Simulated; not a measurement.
## Relaxing cerium (fcc)

Theory: DFT, LDA (PW92), plane waves (420 eV) with PAW, scalar-relativistic. The PAW files were generated under PBE, with cores re-solved for the functional.

k-point mesh 11×11×11, Fermi-Dirac smearing 0.1 eV, no spin polarisation. Cell and atoms relax.

Starting structure:

```
Ce
1.0
     0.00000    2.58060    2.58060
     2.58060    0.00000    2.58060
     2.58060    2.58060    0.00000
Ce
1
Direct
  0.00000 0.00000 0.00000
```

Q: The pressure at the start is -9.0 GPa. By how much does the volume change?

A: From 34.37 to 23.24 Å³ per atom, -32.4 %. The final cell has a = 4.530 Å.

Q: How much energy does the relaxation gain?

A: 439.9 meV per atom.

Path of the relaxation (the plane waves are chosen anew near the end, which can shift the energy a little):

| step | E − E(final) (meV/atom) | V (Å³/atom) | P (GPa) | max force (eV/Å) |
| --- | --- | --- | --- | --- |
| 0 | 439.91 | 34.371 | -9.05 | 0.000 |
| 1 | 186.07 | 29.585 | -7.59 | 0.000 |
| 2 | 24.56 | 25.266 | -3.69 | 0.000 |
| 3 | 6.53 | 22.203 | 2.69 | 0.000 |
| 4 | -1.18 | 23.399 | -0.38 | 0.000 |
| 5 | -1.43 | 23.238 | -0.01 | 0.000 |
| 6 | 0.00 | 23.238 | -0.04 | 0.000 |

Spin polarisation is off here; a magnetic state may lie lower.

The f occupation was not exhaustively searched.

Semilocal functionals give the collapsed, α-like volume of cerium.

The run behind this took 6.5 s (wall time) on 4 threads (processor not recorded). The program was a development build.
